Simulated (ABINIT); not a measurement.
A run of ABINIT 10.8.3 (patched build):

File run.abi:

```
# Pseudopotentials
pp_dirpath "./"
pseudos "Gd.LDA_PW-JTH.xml, P.LDA_PW-JTH.xml"

# Structure
acell 7.4217208515 7.4217208515 7.4217208515
rprim
     0.0000000000     0.7071067812     0.7071067812
     0.7071067812     0.0000000000     0.7071067812
     0.7071067812     0.7071067812     0.0000000000
ntypat 2
znucl 64 15
natom 2
typat 1 2
xred
     0.0000000000     0.0000000000     0.0000000000
     0.5000000000     0.5000000000     0.5000000000
chkprim 0
chksymtnons 0
tolsym 1.0e-6

# Plane-wave basis
ecut 544.227725 eV
pawecutdg 40.0

# k points
kptopt 1
ngkpt 6 6 6
nshiftk 1
shiftk 0.0 0.0 0.0

# Exchange and correlation
ixc 7

# Bands and occupations
nband 21
occopt 3
tsmear 0.05 eV

# Spin
nsppol 2
spinat
     0.0000000000     0.0000000000     7.0000000000
     0.0000000000     0.0000000000     0.0000000000

# SCF cycle
nstep 100
tolvrs 1.0e-9

# Output
iomode 3
prtwf 0
prtden 0
prteig 0
prtebands 0
enunit 1
```

Potentials or basis: JTH PAW LDA v2.0.

Launch:

```sh
$ mpirun --bind-to none -np 4 abinit run.abi > log 2>&1
```

Hardware: 4 MPI ranks on Intel(R) Xeon(R) Platinum 8259CL CPU @ 2.50GHz (Skylake/Cascade Lake) (shared host).

Q: Estimate the wall time of this run.

A: Run time: 41 s on 4 MPI ranks on Intel(R) Xeon(R) Platinum 8259CL CPU @ 2.50GHz (Skylake/Cascade Lake) (shared host), peak memory 0.52 GiB a rank. Counts: scf iterations 52, mpi ranks 4, k points 16, bands 21, plane waves 1258.
